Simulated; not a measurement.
**What DFT gives for Rb₂PtCl₆**

```
Rb Pt Cl
1.0
     0.00000    4.92513    4.92513
     4.92513    0.00000    4.92513
     4.92513    4.92513    0.00000
Rb Pt Cl
2 1 6
Direct
  0.25000 0.25000 0.25000
  0.75000 0.75000 0.75000
  0.00000 0.00000 0.00000
  0.76000 0.24000 0.24000
  0.24000 0.76000 0.24000
  0.24000 0.76000 0.76000
  0.76000 0.24000 0.76000
  0.24000 0.24000 0.76000
  0.76000 0.76000 0.24000
```

The numbers come from plane-wave PAW DFT: PBE, no spin polarisation, 420 eV, 5×5×5 Γ-centred k points, fermi-dirac occupations (width 0.0164 eV). Nothing was relaxed.

Forces: The largest is on Cl9 (and as large on other atoms): 0.31 eV/Å, components (0.00, 0.00, 0.31). It makes 0° with the line to a nearest neighbour, Pt3 at 2.36 Å, pointing towards it.
Contacts: Pt–Cl at 2.36 Å: least valence density 0.64 e/Å³ and ELF 0.40 there. Rb–Cl at 3.48 Å: least valence density 0.05 e/Å³ and ELF 0.03 there, a closed-shell (ionic or weak) contact. These are pseudo-fields; inside the PAW spheres they differ from the all-electron ones.
Formation energy: -1.27 eV an atom against the elements' usual phases (free molecules for gases, crystals otherwise, with no correction for O₂ or N₂), so it is bound against them; other compounds may still compete. Relaxing would lower it.
Band edges: Within 0.7 eV of the edges, the states project mainly on Cl p (78 %) and Pt d (21 %) below the gap and on Cl p (56 %) and Pt d (39 %) above it.
Charges: Bader charges in e: Rb +0.86, Pt +0.96, Cl -0.45. In the mean Pt gives up most and Cl takes most.
Stress: The pressure is 0.9 GPa (compression positive), so with the atoms held at these fractions the cell would first expand.
Electronic structure: The gap is 1.58 eV, direct at the points sampled.

Origin: a database entry at a rescaled volume. Caveats: no spin-orbit coupling, which can shift this gap by tenths of an eV.

Timing: the run behind this (9 atoms in its input) took 67 s of wall time on one thread (processor not recorded). The program was a development build.
